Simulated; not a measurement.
Bulk crystal (In2O3) after relaxation:

```cif
data_structure
_symmetry_space_group_name_H-M 'R-3c:H'
_symmetry_Int_Tables_number 167
_cell_length_a 5.5125
_cell_length_b 5.5125
_cell_length_c 14.5369
_cell_angle_alpha 90.000
_cell_angle_beta 90.000
_cell_angle_gamma 120.000
_cell_volume 382.56
loop_
_atom_site_label
_atom_site_type_symbol
_atom_site_symmetry_multiplicity
_atom_site_Wyckoff_symbol
_atom_site_fract_x
_atom_site_fract_y
_atom_site_fract_z
_atom_site_occupancy
In1 In 12 c 0.66667 0.33333 0.19078 1
O1 O 18 e 0.62922 0.66667 0.41667 1
```

Miller indices refer to the conventional cell of R-3c (No. 167), a = 5.512 Å, b = 5.512 Å, c = 14.537 Å, α = 90.00°, β = 90.00°, γ = 120.00°. The bulk's gap is 1.11 eV.

The (012) slab of 12 planes, 9.6 Å thick with 15 Å of vacuum as cut; outer planes O (top) and O (bottom).

Theory: DFT PBEsol, scalar-relativistic, plane waves, PAW. Cutoff 420 eV; k points 5×5×1 on the computed 24-atom cell (Γ-centred); Gaussian smearing, width 0.05 eV; no spin polarisation. A dipole correction removes the field between periodic images along c.

The slab isn't stoichiometric (InO2), so its surface energy depends on the chemical potentials; it is given with the excess atoms taken from the element's standard state, a limit at which the compound may itself be unstable, so the figure can be too low. The slab's middle planes relax by over 3 % too, so it holds no bulk-like region.

Results for the relaxed slab:

| Quantity | Value |
| --- | --- |
| Surface energy with the excess atoms taken from the elements | 2.15 J/m² |
| Gap of the slab on the mesh | 0.24 eV |

Relaxation lowers the energy by 2.200 J/m² a face; the largest move is 1.591 Å.

```
plane (bottom to top) atoms spacing to next, bulk (Å) relaxed (Å) change (%)
                    1     O2                      1.629        0.817       -49.8
                    2     O2                      0.323        0.337        +4.2
                    3    In2                      0.857        1.233       +43.8
                    4     O2                      0.857        0.660       -23.0
                    5    In2                      0.323        0.066       -79.6
                    6     O2                      1.629        1.895       +16.3
                    7     O2                      0.323        0.066       -79.5
                    8    In2                      0.857        0.660       -23.0
                    9     O2                      0.857        1.233       +43.8
                   10    In2                      0.323        0.337        +4.2
                   11     O2                      1.629        0.817       -49.8
                   12     O2
```

The gap is read on a mesh, which can miss the band edges, so it can be too wide. Gaps are read on the k points sampled, so a band crossing between them can be missed.

The reference crystal is a form of In2O3, which isn't its usual structure.

Cost: 6 of the runs behind this took 4.8 s to 16 min of wall time each (median 47 s), on 1 to 4 threads of Intel Xeon Platinum 8488C (Sapphire Rapids), where recorded. Among them: PBEsol single point (2 runs, 10 to 24 atoms), 26 to 71 s each on 2 threads; PBEsol cell relaxation (10 atoms), 52 s on 2 threads; PBEsol relaxation (24 atoms), 16 min on 2 threads. Launch command of the longest: `dft run input.yaml --threads 2 --pin off --max-ram 5120MiB --backend cpu --events-out ev --progress --plain --runs-dir out`. This isn't a like-for-like benchmark. Some hosts were shared, and the program was a development build.
